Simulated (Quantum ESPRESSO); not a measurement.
Runs of Quantum ESPRESSO 7.5 on HfPbO3. It takes space group Pm-3m (No. 221, cubic). Conventional cell: a = 4.155 Å, b = 4.155 Å, c = 4.155 Å, α = 90.00°, β = 90.00°, γ = 90.00°. Around Pb (site symmetry m-3m) lie 12 O at 2.94 Å. Hf (site symmetry m-3m) has 6 O at 2.08 Å as nearest neighbours. O (site symmetry 4/mmm) is surrounded by 2 Hf at 2.08 Å. The cell comes from a database or a generator and needn't be the stable form of this composition.

```tsv
cell	gap on the mesh (eV)	pressure (GPa)
relaxed to 20 GPa	2.88	19.9
relaxed to 30 GPa	2.90	29.9
relaxed to 10 GPa	(a)	9.9
relaxed to 5 GPa	2.82	5.0
relaxed to 0.3 kbar	2.73	0.0
relaxed to 2 GPa	(b)	2.0
```

Alike in all rows: task relaxation of cell and atoms; level PBEsol; potentials or basis GBRV 1.5 PBEsol; no spin polarisation; k mesh 7 × 7 × 7; cutoff (eV) 707; smearing fermi-dirac 0.05 eV.

Q: Estimate the missing entries.

A: (a) 2.84; (b) 2.77.

Caveats: spin-orbit coupling is left out, which as a rule narrows the gap of such compounds by several tenths of an eV; an odd mesh through Γ misses points on the zone boundary, where band edges often lie.

A k mesh can miss the band edges, and the runs leave out spin-orbit coupling on Hf, Pb.

Timing: 6 timed runs behind this (PBEsol cell relaxation; inputs of 5 atoms) needed 2 to 2.4 min of wall time each (median 2 min), on 2 MPI ranks of Arm Neoverse V2. Launch command: `OMP_NUM_THREADS=1 mpirun -n 2 pw.x -nk 2 -in pw.in > pw.out`. The hosts were shared with other jobs.
